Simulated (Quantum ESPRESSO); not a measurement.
**CaC2 in Quantum ESPRESSO: the effect of functional**

CaC2:

```xyz
3
Lattice="-1.9343 1.9343 3.2021 1.9343 -1.9343 3.2021 1.9343 1.9343 -3.2021" Properties=species:S:1:pos:R:3 pbc="T T T"
Ca    0.0000    0.0000    0.0000
C     0.0000    0.0000    2.5752
C     0.0000    0.0000    3.8290
```

The cell comes from a database or a generator and needn't be the stable form of this composition.

Alike in all runs:

* Program: Quantum ESPRESSO 7.5
* Task: dielectric tensor
* Cutoff: 612 eV
* Density cutoff: 4898 eV
* k mesh: 8 × 8 × 8, shifted
* Occupations: fermi-dirac, width 0.05 eV
* Spin: no spin polarisation

```csv
functional,potentials or basis,pressure (GPa),largest force (eV/Å),dielectric constant (mean)
LDA,GBRV 1.5 LDA,-4.3,0.25,4.06
PBE,GBRV 1.5 PBE,1.2,0.74,3.95
PBEsol,GBRV 1.5 PBEsol,?,?,?
WC,GBRV 1.5 PBE,-0.8,0.94,4.03
BLYP,GBRV 1.5 PBE,2.7,0.23,3.87
AM05,GBRV 1.5 PBE,0.2,1.13,4.01
```

Question: What does the run with functional PBEsol give?

Answer: Pressure -1.1 GPa; largest force 0.86 eV/Å; dielectric constant 4.03 mean.

Caveats: the potentials were made for another functional, which shifts forces and pressure (some runs); the cell is more than 3 GPa from zero pressure, which shifts response properties (some runs).

Run times: 6 timed runs behind this (inputs of 3 atoms) needed 10 to 11 min of wall time each (median 11 min), on one thread of Intel Xeon at 2.5 GHz (Skylake/Cascade Lake). The hosts were shared with other jobs.
